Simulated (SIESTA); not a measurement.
Crystal: Gd2O3.

```
Gd O
1.0
     3.72853    0.00000    0.00000
    -1.86426    3.22900    0.00000
     0.00000    0.00000    5.89413
Gd O
2 3
Direct
  0.33333 0.66667 0.24788
  0.66667 0.33333 0.75212
  0.33333 0.66667 0.64569
  0.66667 0.33333 0.35431
  0.00000 0.00000 0.00000
```

The cell comes from a database or a generator and needn't be the stable form of this composition.

Base run:

| Quantity | Value |
| --- | --- |
| Program | SIESTA 5.4.2 |
| Functional | LDA |
| Potentials or basis | PseudoDojo 0.4 standard with PseudoDojo 3+ lanthanides (4f in the core) (PBE and LDA files) |
| Basis | DZP (energy shift 0.003 Ry; two zetas on semicore shells) |
| Grid cutoff | 800 Ry |
| Energy shift | 0.003 Ry |
| k mesh | 8 × 8 × 5 |
| Occupations | fermi-dirac, width 0.05 eV |
| Spin | collinear spin, ferromagnetic start |
| Starting moments | [7.0, 7.0, 0.0, 0.0, 0.0] μB |

Its results: band gap on the k mesh 3.98 eV, indirect (least direct gap 4.29 eV); pressure -8.1 GPa; net moment 0.00 μB per cell; largest force 0.371 eV/Å.

Q: The run is repeated on the same cell with these changes: functional from LDA to PBEsol; potentials or basis from PseudoDojo 0.4 standard with PseudoDojo 3+ lanthanides (4f in the core) (PBE and LDA files) to PseudoDojo 0.4 standard with PseudoDojo 3+ lanthanides (4f in the core) (PBE and PBEsol files). What comes out?

A: Band gap on the k mesh 4.03 eV, indirect (least direct gap 4.27 eV); pressure -4.0 GPa; net moment 0.00 μB per cell; largest force 0.291 eV/Å.

Caveats: the potentials were made for another functional, which shifts forces and pressure; spin-orbit coupling is left out, which moves the levels of the heavy elements; the mesh misses the band edges, which the band path finds closer together; the 4f electrons are frozen in the core as for a trivalent ion, so they carry no moment and show no levels; the basis of atomic orbitals isn't converged, which shifts pressures, moduli and gaps.

Wall time of the runs with 5 atoms in the input: LDA band structure, 5.7 min; PBEsol band structure, 6 min. They ran on one thread of Arm Neoverse V1. Launch command: `siesta < Gd2O3.fdf > Gd2O3.out 2>&1`. The times give a sense of scale, and aren't a controlled comparison. The hosts were shared with other jobs.
